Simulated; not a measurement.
Response of BeTe to small distortions

```xyz
2
Lattice="0.0000 2.7700 2.7700 2.7700 0.0000 2.7700 2.7700 2.7700 0.0000" Properties=species:S:1:pos:R:3 pbc="T T T"
Be    0.0000    0.0000    0.0000
Te    4.1550    4.1550    4.1550
```

Atoms are numbered in the order listed.

Conventional cell: a = 5.540 Å, b = 5.540 Å, c = 5.540 Å, α = 90.00°, β = 90.00°, γ = 90.00°. Around Be (atom 1) lie 4 Te at 2.40 Å. Te (atom 2) has 4 Be at 2.40 Å as nearest neighbours.

The cell is COD entry 9008838, as deposited and not checked against the literature; nothing was relaxed. It differs from other determinations.

Spin–orbit coupling is left out, though it moves levels of the heavy atoms by tenths of an eV or more.

Computed with an electronic-structure code, DFT, PBE, all-electron PAW with datasets made for the crystal, scalar-relativistic.

Numerical set-up: a Γ-centred 11×11×11 k mesh, Fermi–Dirac smearing of 0.05 eV, cutoff 180 eV (chosen by the program for this cell), no spin polarisation.

The unchanged cell is at 4.27 GPa.

x, y and z are the Cartesian axes of the cell as listed; fractional coordinates follow a strain, and an engineering shear is twice the off-diagonal strain component.

Vzz stands for the principal value of largest size of the field-gradient tensor, whatever its axis.

No spin–orbit coupling: at heavy atoms the gradients can be off by tens of per cent for that reason.

Q: One change gave: energy change +6 meV/atom; stress change (xx, yy, zz, yz, xz, xy) 1.00, 1.00, -2.03, 0.00, 0.00, 0.00 GPa, compression positive; Vzz in 10²¹ V/m²: Be1 0 → -0.03 (η = 0.00), Te2 0 → 2.75 (η = 0.00); gap on the k mesh 1.89 → 1.70 eV. Which change was it?
A. equal xy, yz and zx engineering shear strains of +1.5 %
B. z strained by +3 % at fixed volume
C. atom 1 (Be) moved by (0.1155, 0.1155, 0.1155) Å

A: B. For equal xy, yz and zx engineering shear strains of +1.5 %: energy change +3 meV/atom; stress change (xx, yy, zz, yz, xz, xy) 0.06, 0.06, 0.06, -1.06, -1.06, -1.06 GPa, compression positive; change of the force on Be1 (-0.082, -0.082, -0.082) eV/Å; Vzz in 10²¹ V/m²: Be1 0 → 0.06 (η = 0.00), Te2 0 → 2.09 (η = 0.00); gap on the k mesh 1.89 → 1.85 eV. For atom 1 (Be) moved by (0.1155, 0.1155, 0.1155) Å: energy change +60 meV/atom; stress change (xx, yy, zz, yz, xz, xy) 0.89, 0.89, 0.89, -1.81, -1.81, -1.81 GPa, compression positive; change of the force on Be1 (-0.596, -0.596, -0.596) eV/Å; Vzz in 10²¹ V/m²: Be1 0 → 0.30 (η = 0.00), Te2 0 → -2.91 (η = 0.00); gap on the k mesh 1.89 → 1.24 eV.

Q: What force constant does this one finite step give for Be1 along its displacement (all its periodic images move with it)?

A: k = −ΔF·u/|u|² = 5.16 eV/Å², so the force pulls the atom back.

Time and hardware: 4 timed runs behind this (inputs of 2 atoms) took 8 to 9.6 s of wall time each, on one thread (processor not recorded). The program was a development build.
